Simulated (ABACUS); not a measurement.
**TiRh under changes of volume**

One of the cells (15.116 Å³/atom); the others are scaled copies at fixed shape and fractional positions:

```xyz
2
Lattice="3.1152 0.0000 0.0000 0.0000 3.1152 0.0000 0.0000 0.0000 3.1152" Properties=species:S:1:pos:R:3 pbc="T T T"
Rh    0.0000    0.0000    0.0000
Ti    1.5576    1.5576    1.5576
```

The cell comes from a database or a generator and needn't be the stable form of this composition.

```yaml
Program: ABACUS 3.10.1
Functional: PBE
Potentials_or_basis: PseudoDojo NC SR 0.4.1 PBE standard
Cutoff: 1211 eV
Density_cutoff: 4844 eV
Basis: plane waves
k_mesh: 9 × 9 × 9
Occupations: fermi-dirac, width 0.05 eV
Spin: no spin polarisation
```

```tsv
volume (Å³/atom)	energy over the lowest point (meV/atom)	pressure (GPa)
14.209	31.26	12.4
14.511	12.44	7.5
14.813	2.32	3.2
15.116	0.00	-0.7
15.418	4.67	-4.2
15.720	15.61	-7.3
16.023	?	?
```

Problem. What does the run at 16.023 Å³/atom give?

Solution. Energy over the lowest point 32.14 meV/atom; pressure -10.1 GPa.

Worked out: A Birch-Murnaghan fit of order 3 (a polynomial in V^(-2/3)) to the other rows has its minimum at 15.06 Å³/atom with B0 = V·E''(V) = 188 GPa and B' = 4.5. It gives 32.22 meV/atom at 16.023 Å³/atom, against the run's 32.14, and -dE/dV = -10.2 GPa, against -10.1.

Energies are extrapolated to zero smearing.

Time and hardware: 7 timed runs behind this (PBE equation of state; inputs of 2 atoms) took 9.7 to 17 s of wall time each (median 11 s), on 4 MPI ranks of Intel Xeon Platinum 8259CL (Skylake/Cascade Lake). Launch command: `OMP_NUM_THREADS=1 mpirun -np 4 abacus > log`. The hosts were shared, so the times are rough.
